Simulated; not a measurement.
MgRh (Pm-3m)

Computed with an electronic-structure code, DFT PBE, scalar-relativistic, plane waves, PAW.

Settings: cutoff 420 eV, Γ-centred mesh 14×14×14 on the computed 2-atom cell, Gaussian smearing of 0.10 eV; no spin polarisation.

The structure is relaxed at this level of theory with its symmetry kept. Whether it is the stable form of this composition wasn't checked.

```yaml
crystal:
  lattice:
    - [3.12228, 0.00000, 0.00000]
    - [0.00000, 3.12228, 0.00000]
    - [0.00000, 0.00000, 3.12228]
  atoms:
    - { symbol: Mg, position: [0.00000, 0.00000, 0.00000] }
    - { symbol: Rh, position: [0.50000, 0.50000, 0.50000] }
```

Problem. Formation energy from the elements' standard states (uncorrected)?

Solution. -0.437 eV/atom.

Problem. Density of states at the Fermi level?

Solution. 1.01 states/eV per cell.

Problem. Löwdin character within 0.5 eV of the Fermi level?

Solution. Rh 4d 79 %, Mg 3s 8 %, unprojected 7 %.

Problem. Bader charges (e)?

Solution. Mg (1 in the cell) 1.53, Rh (1 in the cell) -1.53.

Cost: 3 timed runs behind this took 2.7 to 13 s of wall time each, on 1 to 4 threads of Arm Neoverse V2 (where recorded). Of these: PBE single point, 13 s on one thread. Some hosts were shared, and the program was a development build.
